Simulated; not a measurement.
# ZrIr: the cost of one run

Computed with an electronic-structure code (DFT, scalar-relativistic, functionals as named in each step, unless a step's input says otherwise).

## (1) The system as given

Symmetry: Pm-3m, No. 221, cubic system. The conventional cell has a = 3.318 Å, b = 3.318 Å, c = 3.318 Å, α = 90.00°, β = 90.00°, γ = 90.00°. Zr (site symmetry m-3m) is surrounded by 8 Ir at 2.87 Å. Ir (site symmetry m-3m) has 8 Zr at 2.87 Å in its first shell of neighbours.

As a file:

```cif
data_structure
_symmetry_space_group_name_H-M 'Pm-3m'
_symmetry_Int_Tables_number 221
_cell_length_a 3.3180
_cell_length_b 3.3180
_cell_length_c 3.3180
_cell_angle_alpha 90.000
_cell_angle_beta 90.000
_cell_angle_gamma 90.000
_cell_volume 36.53
loop_
_atom_site_label
_atom_site_type_symbol
_atom_site_symmetry_multiplicity
_atom_site_Wyckoff_symbol
_atom_site_fract_x
_atom_site_fract_y
_atom_site_fract_z
_atom_site_occupancy
Zr1 Zr 1 b 0.50000 0.50000 0.50000 1
Ir1 Ir 1 a 0.00000 0.00000 0.00000 1
```

The file gives the conventional cell by its symmetry; the runs use the cell typed in the input.

Atoms are numbered in the order of the input: Zr1, Ir2.

## (2) LDA, LAPW

Input file input.yaml:

```yaml
crystal:
  lattice:
    - [3.318, 0.0, 0.0]
    - [0.0, 3.318, 0.0]
    - [0.0, 0.0, 3.318]
  atoms:
    - { symbol: Zr, position: [0.5, 0.5, 0.5] }
    - { symbol: Ir, position: [0.0, 0.0, 0.0] }
kpoints:
  mp_grid: { grid: [10, 10, 10] }
  band_path:
    path:
      - [0.0, 0.0, 0.0]
      - [0.0, 0.5, 0.0]
      - [0.5, 0.5, 0.0]
      - [0.0, 0.0, 0.0]
      - [0.5, 0.5, 0.5]
      - [0.0, 0.5, 0.0]
      - [0.5, 0.5, 0.5]
      - [0.5, 0.5, 0.0]
    npoints: 5
scf:
  occupations: { method: fermi_dirac, width: 0.05 }
hamiltonian:
  xc: lda
  pseudopotentials: { kind: all_electron, lapw: { basis_error: 0.00025 } }
output:
  forces: true
  stress: true
  eigenvalues: true
```

Command:

```sh
$ dft run input.yaml --threads 1 --pin off --max-ram 2048MiB --backend cpu --events-out ev --progress --plain --runs-dir out
```

Q: Estimate wall time and peak memory on 1 thread of Arm Neoverse V1, shared host.

About 44 s, with a peak of 0.46 GiB.
